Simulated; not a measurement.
**IrO2: one cell, many SCF starts**

Wanted: the lowest electronic state of IrO2 in this cell. One SCF may end in a higher state, so several starts are tried. We look at IrO2: its experimental structure (space group P4_2/mnm), with 6 atoms per cell. Source: COD entry 2101854, which need not be the ambient phase.

Computed with an electronic-structure code (DFT PBE, PAW, plane waves, scalar-relativistic, unless a step's input says otherwise).

## 1. Starting point

It takes space group P4_2/mnm (No. 136, tetragonal). The conventional cell has a = 4.505 Å, b = 4.505 Å, c = 3.159 Å, α = 90.00°, β = 90.00°, γ = 90.00°. Ir (site symmetry mmm) has 6 O at 1.96 to 2.00 Å as nearest neighbours. O (site symmetry m2m) has 3 Ir at 1.96 to 2.00 Å as nearest neighbours.

Coordinates:

```cif
data_structure
_symmetry_space_group_name_H-M 'P 1'
_symmetry_Int_Tables_number 1
_cell_length_a 4.5051
_cell_length_b 4.5051
_cell_length_c 3.1586
_cell_angle_alpha 90.000
_cell_angle_beta 90.000
_cell_angle_gamma 90.000
_cell_volume 64.11
loop_
_atom_site_label
_atom_site_type_symbol
_atom_site_fract_x
_atom_site_fract_y
_atom_site_fract_z
_atom_site_occupancy
Ir1 Ir 0.00000 0.00000 0.00000 1
Ir2 Ir 0.50000 0.50000 0.50000 1
O1 O 0.30770 0.30770 0.00000 1
O2 O 0.19230 0.80770 0.50000 1
O3 O 0.69230 0.69230 0.00000 1
O4 O 0.80770 0.19230 0.50000 1
```

In tables a label like O6 counts atoms in the order of input.yaml; a structure file may count by element.

Planned first: parallel moments, plain SCF; opposed moments +-, plain SCF; no spin polarisation; spin on, no moments given (the program may seed its own), plain SCF. What is tried next depends on their ends.

A plain SCF has the search for lower states switched off and ends at the first converged state. Ends within 0.2 meV/atom and 0.1 μB count as one state.

Site moments are integrals over atomic spheres and don't add up to the total.

## 2. Parallel moments, plain SCF

input.yaml

```yaml
crystal:
  lattice:
    - [4.5051, 0.0, 0.0]
    - [0.0, 4.5051, 0.0]
    - [0.0, 0.0, 3.1586]
  atoms:
    - { symbol: Ir, position: [0.0, 0.0, 0.0], spin: 1.0 }
    - { symbol: Ir, position: [0.5, 0.5, 0.5], spin: 1.0 }
    - { symbol: O, position: [0.3077, 0.3077, 0.0] }
    - { symbol: O, position: [0.1923, 0.8077, 0.5] }
    - { symbol: O, position: [0.6923, 0.6923, 0.0] }
    - { symbol: O, position: [0.8077, 0.1923, 0.5] }
magnetization:
  spin_polarized: true
hamiltonian:
  xc: pbe
  pseudopotentials: { kind: paw }
basis:
  ecutwfc: 420
kpoints:
  mp_grid: { grid: [5, 5, 7] }
scf:
  occupations: { method: fermi_dirac, width: 0.05 }
  lower_state_search: "off"
output:
  forces: true
  stress: true
```

What it wrote:

```text
Engine: dft, x86_64-unknown-linux-gnu
Pseudopotentials: kind: paw
Pseudopotential: Ir, paw, valence charge 17, recommended cutoff 420 eV (normal), Ir.paw
Pseudopotential: O, paw, valence charge 6, recommended cutoff 420 eV (normal), O.paw
Functional definition: PBE
  parameter kappa = 0.804
  parameter beta = 0.06672455060314922
  exchange = pbe_x(kappa = kappa, mu = beta*pi^2/3)
  correlation = pbe_c(beta = beta)
Crystal: 6 atoms, lattice volume = 64.107 Å³
Basis set: ecut = 420 eV, 1243 PW (Γ), exchange–correlation on 64×64×48 points (8 copies of the dense FFT grid, shifted against one another)
Bands: 36, of which v1, the nominal top of the filled ones, is band 29 counted from 1 (28 counted from 0)
Symmetry: 16 space group operations
Space group: P42/mnm (ITA 136), of the structure as read, at distance tolerance 4.0e-5 Å
Magnetic group: BNS 136.495 (UNI 1155), of the structure as read, at distance tolerance 4.0e-5 Å
k-points: 24 of 175
Non-local potential: Ir, projectors of the file, l = 0: 3, l = 1: 2, l = 2: 2, l = 3: 1
Non-local potential: O, projectors of the file, l = 0: 2, l = 1: 2, l = 2: 1
PAW form: soft (Blöchl's): semilocal exchange-correlation on the pseudo side does not see the compensation charge
PAW one-centre angular grid: Ir, 590 points (default); XC on 64 Gauss nodes
PAW one-centre angular grid: O, 110 points (default); XC on 64 Gauss nodes
Initial density: superposition of atomic densities (chi_scale 0.1, normalization cell, long waves kept (reshape's long-wave potential 0.00 eV rms))
Starting moments: Σ|m| = 2 μB on 2 of 6 sites
Initial wavefunctions: pseudopotential atomic-orbital guess
Functional: x = pbe(κ = 0.804, μ = 0.2195149727645171), c = pbe(β = 0.06672455060314922)
SCF iter   1: F=—  HF=-26135.267389 eV  |F-HF|=—  |Δ(HF+E_count)|=         —  Δρ=6.41e-2 (↑4.88e-2 ↓6.41e-2)  dr2=1.90e0  dr2_m=6.38e-1  M=0.589 μB ∫|m|=0.665 μB  β_m=0.30  ethr=3.10e-3  ⟨swp⟩=6.1  Hψ=6438  notcnv=0
preconditioner: auto → Kerker (q_TF=auto, 2.683 Å⁻¹)  [metal: Δε(μ)=0.070 eV  Ē_g=11.764 eV  σ=0.050 eV  W_gap=0.33  n_scr=18 (ndim 8)  ℏωp=30.1 eV  f_vac=0.000  D(μ)=2.62/eV (n_scr^D=18)]
spin=Collinear: Kerker preconditioning applied to the charge; magnetization (m = ρ↑ − ρ↓) channel mixes plain (no charge-response kernel on spin).
SCF iter   2: F=—  HF=-26135.192293 eV  |F-HF|=—  |Δ(HF+E_count)|=   7.51e-2  Δρ=4.53e-2 (↑3.67e-2 ↓4.53e-2)  dr2=9.15e-1  dr2_m=3.41e-1  M=0.532 μB ∫|m|=0.590 μB  β_m=0.30  ethr=3.10e-3  ⟨swp⟩=1.5  Hψ=2216  notcnv=0
SCF iter   3: F=—  HF=-26135.156331 eV  |F-HF|=—  |Δ(HF+E_count)|=   3.60e-2  Δρ=2.11e-2 (↑2.11e-2 ↓1.83e-2)  dr2=1.08e-1  dr2_m=1.84e-1  M=0.476 μB ∫|m|=0.521 μB  β_m=0.30  ethr=1.58e-3  ⟨swp⟩=2.9  Hψ=3062  notcnv=0  defer=7
SCF iter   4: F=—  HF=-26135.189594 eV  |F-HF|=—  |Δ(HF+E_count)|=   3.33e-2  Δρ=1.42e-2 (↑1.42e-2 ↓1.30e-2)  dr2=1.93e-2  dr2_m=1.02e-1  M=0.438 μB ∫|m|=0.472 μB  β_m=0.30  ethr=1.87e-4  ⟨swp⟩=2.8  Hψ=3186  notcnv=0  defer=74
SCF iter   5: F=—  HF=-26135.208421 eV  |F-HF|=—  |Δ(HF+E_count)|=   1.88e-2  Δρ=1.04e-2 (↑1.04e-2 ↓9.91e-3)  dr2=9.58e-3  dr2_m=5.68e-2  M=0.405 μB ∫|m|=0.432 μB  β_m=0.30  ethr=3.33e-5  ⟨swp⟩=1.0  Hψ=1654  notcnv=0  defer=74
SCF iter   6: F=—  HF=-26135.221696 eV  |F-HF|=—  |Δ(HF+E_count)|=   1.33e-2  Δρ=7.75e-3 (↑7.23e-3 ↓7.75e-3)  dr2=1.58e-3  dr2_m=3.23e-2  M=0.376 μB ∫|m|=0.398 μB  β_m=0.30  ethr=1.65e-5  ⟨swp⟩=2.2  Hψ=2810  notcnv=0  defer=74
SCF iter   7: F=—  HF=-26135.227055 eV  |F-HF|=—  |Δ(HF+E_count)|=   5.36e-3  Δρ=5.71e-3 (↑5.61e-3 ↓5.71e-3)  dr2=1.89e-4  dr2_m=1.88e-2  M=0.350 μB ∫|m|=0.367 μB  β_m=0.30  ethr=2.73e-6  ⟨swp⟩=2.1  Hψ=2430  notcnv=0  defer=74
Mixer restart at iter 7: flushing history
spin-set hold released at iteration 7 (site moments contracting): the magnetisation degrees of freedom join the quasi-Newton model from the next iteration; the mixer history was flushed
SCF iter   8: F=—  HF=-26135.229930 eV  |F-HF|=—  |Δ(HF+E_count)|=   2.88e-3  Δρ=4.41e-3 (↑4.34e-3 ↓4.41e-3)  dr2=1.40e-4  dr2_m=1.12e-2  M=0.327 μB ∫|m|=0.341 μB  β_m=0.65  ethr=3.26e-7  ⟨swp⟩=2.0  Hψ=2465  notcnv=0  defer=74
SCF iter   9: F=—  HF=-26135.235210 eV  |F-HF|=—  |Δ(HF+E_count)|=   5.28e-3  Δρ=1.03e-3 (↑1.03e-3 ↓1.00e-3)  dr2=2.33e-5  dr2_m=6.05e-4  M=0.216 μB ∫|m|=0.221 μB  β_m=0.82  ethr=2.41e-7  ⟨swp⟩=2.9  Hψ=3170  notcnv=0  defer=74
SCF iter  10: F=—  HF=-26135.236000 eV  |F-HF|=—  |Δ(HF+E_count)|=   7.89e-4  Δρ=6.95e-4 (↑6.95e-4 ↓6.73e-4)  dr2=4.37e-6  dr2_m=2.74e-4  M=0.155 μB ∫|m|=0.159 μB  β_m=0.91  ethr=4.02e-8  ⟨swp⟩=3.0  Hψ=3505  notcnv=0  defer=74
SCF iter  11: F=—  HF=-26135.236624 eV  |F-HF|=—  |Δ(HF+E_count)|=   6.25e-4  Δρ=3.22e-4 (↑1.99e-4 ↓3.22e-4)  dr2=2.09e-5  dr2_m=3.66e-5  M=0.043 μB ∫|m|=0.044 μB  β_m=0.96  ethr=7.53e-9  ⟨swp⟩=3.2  Hψ=4507  notcnv=0  defer=74
SCF iter  12: F=—  HF=-26135.236601 eV  |F-HF|=—  |Δ(HF+E_count)|=   2.29e-5  Δρ=1.88e-4 (↑1.88e-4 ↓8.68e-5)  dr2=3.57e-5  dr2_m=3.03e-6  M=0.010 μB ∫|m|=0.011 μB  β_m=0.88  ethr=7.53e-9  ⟨swp⟩=3.0  Hψ=3744  notcnv=0  defer=74
SCF iter  13: F=—  HF=-26135.236597 eV  |F-HF|=—  |Δ(HF+E_count)|=   4.06e-6  Δρ=3.29e-5 (↑3.13e-5 ↓3.29e-5)  dr2=1.62e-6  dr2_m=3.72e-7  M=-0.006 μB ∫|m|=0.006 μB  β_m=0.94  ethr=7.53e-9  ⟨swp⟩=2.6  Hψ=3307  notcnv=0  defer=74
SCF iter  14: F=—  HF=-26135.236599 eV  |F-HF|=—  |Δ(HF+E_count)|=   1.62e-6  Δρ=9.96e-6 (↑9.96e-6 ↓8.60e-6)  dr2=2.58e-7  dr2_m=1.33e-8  M=0.001 μB ∫|m|=0.001 μB  β_m=0.97  ethr=2.79e-9  ⟨swp⟩=2.0  Hψ=2959  notcnv=0  defer=74
iter 15 did not close the SCF: its close was put off for a magnetic moment that had not settled (scf_convergence_deferred on its scf_iter line)
SCF iter  15: F=-26135.236599 eV  HF=-26135.236599 eV  |F-HF|=3.95e-9  |Δ(HF+E_count)|=   1.73e-7  Δρ=5.09e-6 (↑4.24e-6 ↓5.09e-6)  dr2=6.99e-9  dr2_m=9.14e-9  M=0.001 μB ∫|m|=0.001 μB  β_m=0.98  ethr=1.72e-10  ⟨swp⟩=4.0  Hψ=5406  notcnv=0
iter 16 did not close the SCF: its close was put off for a magnetic moment that had not settled (scf_convergence_deferred on its scf_iter line)
SCF iter  16: F=-26135.236599 eV  HF=-26135.236599 eV  |F-HF|=5.38e-10  |Δ(HF+E_count)|=   2.48e-8  Δρ=1.24e-6 (↑1.17e-6 ↓1.24e-6)  dr2=1.48e-10  dr2_m=7.76e-10  M=0.000 μB ∫|m|=0.000 μB  β_m=0.99  ethr=1.20e-11  ⟨swp⟩=1.8  Hψ=5163  notcnv=0
SCF iter  17: F=-26135.236599 eV  HF=-26135.236599 eV  |F-HF|=2.18e-11  |Δ(HF+E_count)|=   2.42e-9  Δρ=1.70e-7 (↑1.06e-7 ↓1.70e-7)  dr2=6.72e-12  dr2_m=6.54e-12  M=0.000 μB ∫|m|=0.000 μB  ethr=1.00e-12  ⟨swp⟩=1.0  Hψ=5184  notcnv=0
WARN: the starting moments were not kept: the SCF closed with an absolute magnetisation of 2.5e-5 μB, where they sum to 2 μB in size (2 sites). That is at most 0.1 of that sum. Measured as dr2_m measures the in/out step, that magnetisation stands 1.3e-10 eV from none, at or under the dr2_threshold of 1.0e-7 eV: it is no larger than a step whose dr2_m would equal this threshold. The system may hold no moment; this SCF shows only that its start led to no more than that. To try another start: raise the starting moments (crystal.atoms[].spin, magnetization.per_species, magnetization.initial_magnetization, or on a non-collinear deck that types none of these the spinor_matrix: blocks that start its atoms; where the total moment is fixed, keep their sum and leave initial_magnetization as it is; typed ones take the place of any that the run laid by itself, positive ones on a crystal's lanthanoids without a Hubbard term where scf.initial_density.shell_occupations: [] is typed) or, if the notice of its spin-set hold's release reads "site moments contracting" or "site moments show no strong build", lengthen the hold (scf.mixing.spin_hold: { on: { confirm: 4 } }). Each may lead to a state that holds a moment. A second SCF, from the converged charge density, with the starting moments and any scf.initial_density.shell_occupations laid on it anew, would have followed, and was not run: the deck does not ask for one (magnetization.retry_lost_moments is false, the default). To let it run, set magnetization.retry_lost_moments: true and run the deck again, where that key's refused combinations let it; where memory then withholds it, that run's warning says so.
SCF 1 converged in 17 iterations: F = -26135.236599 eV  dr2 = 6.72e-12
SCF converged after 17 iterations
Magnetization: 0.0000 μB (29.0000 up, 29.0000 down)
Absolute magnetization: 0.0000 μB (∫|ρ↑−ρ↓|, with the PAW one-centre terms)
Spin contamination: 0.0000 ħ² per cell (⟨S²⟩ above its minimum at these occupations)
Per-site moments (μB) at R_I (Å): [(5.487669393945018e-6, 0.808669162973484), (5.487669393897948e-6, 0.808669162973484), (2.1079976370557455e-6, 0.808669162973484), (2.107997637102282e-6, 0.808669162973484), (2.1079976370933174e-6, 0.808669162973484), (2.1079976371269645e-6, 0.808669162973484)]
Free energy (F): -26135.236599 eV
Harris-Foulkes:  -26135.236599 eV  (|F-HF|=2.18e-11)
Internal energy: -26135.202902 eV  (E = F + TS)
E sigma→0 (E₀):  -26135.219751 eV
Entropy (-TS):   -0.033697 eV (-5.616 meV/atom)
Fermi energy:    14.477273 eV
--- Per-component energies (eV) ---
  E_band       = -459.023882
  E_kinetic    = 1941.811060
  E_local      = -4461.860439  (includes V_loc(G=0)·N_el)
  E_nonlocal   = 339.134232
  E_hartree    = 1648.380533
  E_xc         = -825.493360
  E_vxc        = -969.552957  (∫ρ·V_xc dr)
  E_paw        = -19078.653989  (= ΣΔE_a)
  E_vpaw       = -605.326867  (= ΣTr[D̂ρ^β])
  E_aug_tail   = 0.010022  (compensation charges beyond the density's cutoff)
  E_ewald      = -5698.530962
  E_smearing   = -0.033697  (= −TS)
  E_closure    = 0.000000  (closes the sum)
  Σ components = -26135.236599   (vs F -26135.236599, Δ=0.00e0)
--- Forces (eV/Å), atoms counted from 1 ---
  atom   1  Ir     0.00000000    -0.00000000     0.00000000
  atom   2  Ir     0.00000000     0.00000000     0.00000000
  atom   3  O      0.06112440     0.06112440     0.00000000
  atom   4  O     -0.06112440     0.06112440     0.00000000
  atom   5  O     -0.06112440    -0.06112440     0.00000000
  atom   6  O      0.06112440    -0.06112440     0.00000000
  max |Σ_I F_I| component: 1.39e-17 eV/Å
--- Stress (GPa, compression-positive) ---
        4.731148       0.000000       0.000000
        0.000000       4.731148       0.000000
        0.000000       0.000000       5.777945
  P = ⅓ Tr σ = 5.0801 GPa (50.801 kbar)
```

Run time: 15 s. Hardware: 2 threads of an x86-64 CPU, shared host; peak memory 0.4 GiB.

Result: non-magnetic, no gap on the k-mesh.

## 3. Opposed moments +-, plain SCF

Changes to input.yaml since step 2:

```diff
@@ -7,3 +7,3 @@
     - { symbol: Ir, position: [0.0, 0.0, 0.0], spin: 1.0 }
-    - { symbol: Ir, position: [0.5, 0.5, 0.5], spin: 1.0 }
+    - { symbol: Ir, position: [0.5, 0.5, 0.5], spin: -1.0 }
     - { symbol: O, position: [0.3077, 0.3077, 0.0] }
```

What it wrote:

```text
[... 12 lines as in an earlier run ...]
Symmetry: 8 space group operations
Space group: Cmmm (ITA 65), of the structure as read, at distance tolerance 4.0e-5 Å
Magnetic group: BNS 136.498 (UNI 1158), of the structure as read, at distance tolerance 4.0e-5 Å
k-points: 36 of 175
[... 6 lines as in an earlier run ...]
Starting moments: Σ|m| = 2 μB on 2 of 6 sites
Starting magnetic order: altermagnet, d-wave, planar spin-momentum locking; spin-degenerate planes through Γ normal to [0 1 0], [1 0 0] of the run's lattice
[... 2 lines as in an earlier run ...]
SCF iter   1: F=—  HF=-26135.264331 eV  |F-HF|=—  |Δ(HF+E_count)|=         —  Δρ=5.66e-2 (↑5.66e-2 ↓5.66e-2)  dr2=1.89e0  dr2_m=6.18e-1  M=-0.000 μB ∫|m|=0.564 μB  β_m=0.30  ethr=3.10e-3  ⟨swp⟩=6.2  Hψ=9462  notcnv=0  defer=10
preconditioner: auto → Kerker (q_TF=auto, 2.683 Å⁻¹)  [metal: Δε(μ)=0.046 eV  Ē_g=11.733 eV  σ=0.050 eV  W_gap=0.22  n_scr=18 (ndim 8)  ℏωp=30.1 eV  f_vac=0.000  D(μ)=4.15/eV (n_scr^D=38)]
[... 1 line as in an earlier run ...]
SCF iter   2: F=—  HF=-26135.186450 eV  |F-HF|=—  |Δ(HF+E_count)|=   7.79e-2  Δρ=4.12e-2 (↑4.12e-2 ↓4.12e-2)  dr2=9.13e-1  dr2_m=3.40e-1  M=0.000 μB ∫|m|=0.480 μB  β_m=0.30  ethr=3.10e-3  ⟨swp⟩=2.0  Hψ=3429  notcnv=0  defer=10
SCF iter   3: F=—  HF=-26135.150300 eV  |F-HF|=—  |Δ(HF+E_count)|=   3.62e-2  Δρ=1.99e-2 (↑1.99e-2 ↓1.99e-2)  dr2=1.07e-1  dr2_m=1.88e-1  M=0.000 μB ∫|m|=0.411 μB  β_m=0.30  ethr=1.57e-3  ⟨swp⟩=2.9  Hψ=4726  notcnv=0  defer=39
SCF iter   4: F=—  HF=-26135.184225 eV  |F-HF|=—  |Δ(HF+E_count)|=   3.39e-2  Δρ=1.41e-2 (↑1.41e-2 ↓1.41e-2)  dr2=1.92e-2  dr2_m=1.09e-1  M=0.000 μB ∫|m|=0.342 μB  β_m=0.30  ethr=1.84e-4  ⟨swp⟩=2.9  Hψ=4956  notcnv=0  defer=108
SCF iter   5: F=—  HF=-26135.204280 eV  |F-HF|=—  |Δ(HF+E_count)|=   2.01e-2  Δρ=1.07e-2 (↑1.07e-2 ↓1.07e-2)  dr2=9.47e-3  dr2_m=6.40e-2  M=0.000 μB ∫|m|=0.287 μB  β_m=0.30  ethr=3.32e-5  ⟨swp⟩=1.0  Hψ=2484  notcnv=0  defer=108
SCF iter   6: F=—  HF=-26135.218777 eV  |F-HF|=—  |Δ(HF+E_count)|=   1.45e-2  Δρ=8.13e-3 (↑8.13e-3 ↓8.13e-3)  dr2=1.57e-3  dr2_m=3.81e-2  M=0.000 μB ∫|m|=0.243 μB  β_m=0.30  ethr=1.63e-5  ⟨swp⟩=2.1  Hψ=4042  notcnv=0  defer=108
SCF iter   7: F=—  HF=-26135.225209 eV  |F-HF|=—  |Δ(HF+E_count)|=   6.43e-3  Δρ=6.29e-3 (↑6.29e-3 ↓6.28e-3)  dr2=1.89e-4  dr2_m=2.32e-2  M=0.000 μB ∫|m|=0.205 μB  β_m=0.30  ethr=2.70e-6  ⟨swp⟩=2.0  Hψ=3567  notcnv=0  defer=108
Mixer restart at iter 7: flushing history
spin-set hold released at iteration 7 (site moments contracting): the magnetisation degrees of freedom join the quasi-Newton model from the next iteration; the mixer history was flushed
SCF iter   8: F=—  HF=-26135.228902 eV  |F-HF|=—  |Δ(HF+E_count)|=   3.69e-3  Δρ=4.95e-3 (↑4.95e-3 ↓4.95e-3)  dr2=1.36e-4  dr2_m=1.44e-2  M=0.000 μB ∫|m|=0.173 μB  β_m=0.60  ethr=3.27e-7  ⟨swp⟩=2.1  Hψ=3602  notcnv=0  defer=108
SCF iter   9: F=—  HF=-26135.235991 eV  |F-HF|=—  |Δ(HF+E_count)|=   7.09e-3  Δρ=9.65e-4 (↑9.65e-4 ↓9.63e-4)  dr2=1.68e-5  dr2_m=5.43e-4  M=0.000 μB ∫|m|=0.054 μB  β_m=0.82  ethr=2.34e-7  ⟨swp⟩=3.0  Hψ=4980  notcnv=0  defer=108
SCF iter  10: F=—  HF=-26135.236607 eV  |F-HF|=—  |Δ(HF+E_count)|=   6.16e-4  Δρ=2.90e-4 (↑2.84e-4 ↓2.90e-4)  dr2=2.72e-6  dr2_m=4.80e-5  M=0.000 μB ∫|m|=0.018 μB  β_m=0.91  ethr=2.89e-8  ⟨swp⟩=3.0  Hψ=5474  notcnv=0  defer=108
SCF iter  11: F=—  HF=-26135.236597 eV  |F-HF|=—  |Δ(HF+E_count)|=   1.01e-5  Δρ=9.03e-5 (↑9.03e-5 ↓4.94e-5)  dr2=2.87e-6  dr2_m=2.30e-6  M=0.000 μB ∫|m|=0.005 μB  β_m=0.96  ethr=4.69e-9  ⟨swp⟩=3.0  Hψ=5619  notcnv=0  defer=108
[... 4 lines left out ...]
SCF iter  15: F=-26135.236599 eV  HF=-26135.236599 eV  |F-HF|=1.25e-8  |Δ(HF+E_count)|=   5.13e-8  Δρ=2.23e-6 (↑2.18e-6 ↓2.23e-6)  dr2=1.42e-8  dr2_m=9.02e-10  M=0.000 μB ∫|m|=0.000 μB  β_m=0.82  ethr=1.72e-10  ⟨swp⟩=2.1  Hψ=8908  notcnv=0
iter 16 did not close the SCF: its close was put off for a magnetic moment that had not settled (scf_convergence_deferred on its scf_iter line)
SCF iter  16: F=-26135.236599 eV  HF=-26135.236599 eV  |F-HF|=6.92e-9  |Δ(HF+E_count)|=  4.00e-11  Δρ=1.48e-6 (↑1.48e-6 ↓1.41e-6)  dr2=7.69e-9  dr2_m=1.30e-10  M=0.000 μB ∫|m|=0.000 μB  β_m=0.70  ethr=2.45e-11  ⟨swp⟩=1.3  Hψ=6397  notcnv=0
SCF iter  17: F=-26135.236599 eV  HF=-26135.236599 eV  |F-HF|=1.00e-9  |Δ(HF+E_count)|=  5.60e-10  Δρ=5.95e-7 (↑5.95e-7 ↓5.37e-7)  dr2=1.15e-9  dr2_m=2.58e-11  M=0.000 μB ∫|m|=0.000 μB  ethr=1.33e-11  ⟨swp⟩=1.0  Hψ=5364  notcnv=0
WARN: the starting moments were not kept: the SCF closed with an absolute magnetisation of 7.3e-6 μB, where they sum to 2 μB in size (2 sites). That is at most 0.1 of that sum. Measured as dr2_m measures the in/out step, that magnetisation stands 8.9e-12 eV from none, at or under the dr2_threshold of 1.0e-7 eV: it is no larger than a step whose dr2_m would equal this threshold. The system may hold no moment; this SCF shows only that its start led to no more than that. To try another start: raise the starting moments (crystal.atoms[].spin, magnetization.per_species, magnetization.initial_magnetization, or on a non-collinear deck that types none of these the spinor_matrix: blocks that start its atoms; where the total moment is fixed, keep their sum and leave initial_magnetization as it is; typed ones take the place of any that the run laid by itself, positive ones on a crystal's lanthanoids without a Hubbard term where scf.initial_density.shell_occupations: [] is typed) or, if the notice of its spin-set hold's release reads "site moments contracting" or "site moments show no strong build", lengthen the hold (scf.mixing.spin_hold: { on: { confirm: 4 } }). Each may lead to a state that holds a moment. A second SCF, from the converged charge density, with the starting moments and any scf.initial_density.shell_occupations laid on it anew, would have followed, and was not run: the deck does not ask for one (magnetization.retry_lost_moments is false, the default). To let it run, set magnetization.retry_lost_moments: true and run the deck again, where that key's refused combinations let it; where memory then withholds it, that run's warning says so.
SCF 1 converged in 17 iterations: F = -26135.236599 eV  dr2 = 1.15e-9
SCF converged after 17 iterations
Magnetization: 0.0000 μB (29.0000 up, 29.0000 down)
Absolute magnetization: 0.0000 μB (∫|ρ↑−ρ↓|, with the PAW one-centre terms)
Spin contamination: 0.0000 ħ² per cell (⟨S²⟩ above its minimum at these occupations)
Per-site moments (μB) at R_I (Å): [(1.6497978982744178e-6, 0.808669162973484), (-7.50472180110433e-7, 0.808669162973484), (6.550536934029126e-7, 0.808669162973484), (-3.0536213433726283e-7, 0.808669162973484), (6.550536933919285e-7, 0.808669162973484), (-3.0536213432430646e-7, 0.808669162973484)]
Free energy (F): -26135.236599 eV
Harris-Foulkes:  -26135.236599 eV  (|F-HF|=1.00e-9)
Internal energy: -26135.202902 eV  (E = F + TS)
E sigma→0 (E₀):  -26135.219751 eV
Entropy (-TS):   -0.033697 eV (-5.616 meV/atom)
Fermi energy:    14.477275 eV
[... 28 lines left out: energy terms, forces, stress ...]
```

Run time: 20 s. Hardware: 2 threads of an x86-64 CPU, shared host; peak memory 0.43 GiB.

Nothing new: the 17 iterations lead to the state found in step 2 (non-magnetic).

(Part 1 of 2 ends here.)
